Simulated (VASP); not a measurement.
ZrO2:

```xyz
12
Lattice="5.2600 0.0000 0.0000 0.0000 5.0680 0.0000 0.0000 0.0000 5.0770" Properties=species:S:1:pos:R:3 pbc="T T T"
Zr    2.7878    3.7148    1.2692
Zr    2.4722    1.3532    3.8077
Zr    0.1578    1.3532    1.2692
Zr    5.1022    3.7148    3.8077
O     3.8345    2.3465    2.5385
O     1.4255    2.7215    0.0000
O     1.2045    2.7215    2.5385
O     4.0555    2.3465    0.0000
O     4.5289    4.7234    2.0003
O     0.7311    0.3446    4.5388
O     1.8989    0.3446    2.0003
O     3.3611    4.7234    4.5388
```

Measurements of this composition are mostly on another form, of space group No. 14.

Base run:

```yaml
Program: VASP 6.6.1
Functional: PBE
Potentials_or_basis: VASP PAW PBE potentials, release 64 (Zr_sv, O)
Cutoff: 520 eV
k_mesh: 4 × 4 × 4
Occupations: fermi-dirac, width 0.05 eV
Spin: no spin polarisation
Hubbard_terms: Zr d U = 4 eV
```

Its results: band gap on the k mesh 4.55 eV, indirect (least direct gap 4.71 eV); pressure 16.1 GPa; largest force 0.390 eV/Å.

**Question.** After a change of settings the same cell gave: band gap on the k mesh 4.86 eV, indirect (least direct gap 5.08 eV); pressure 21.0 GPa; largest force 0.546 eV/Å. Which change was it?
A. functional from PBE to RPBE; hubbard terms from Zr d U = 4 eV to none
B. functional from PBE to BLYP; hubbard terms from Zr d U = 4 eV to none
C. hubbard terms from Zr d U = 4 eV to Zr d U = 6 eV
D. hubbard terms from Zr d U = 4 eV to none

**Answer.** C.

Not every run made on this cell is shown here.

Timing: 11 timed runs behind this (inputs of 12 atoms) needed 2.2 to 18 min of wall time each (median 3.3 min), on one MPI rank of Intel Xeon 6975P-C (Granite Rapids) or Intel Xeon Platinum 8488C (Sapphire Rapids). Of these: PBE+U single point (6 runs), 2.2 to 3.3 min each; BLYP band structure, 15 min; RPBE band structure, 15 min; PBE band structure, 18 min. The times give a sense of scale, and aren't a controlled comparison. The hosts were shared, so the times are rough.
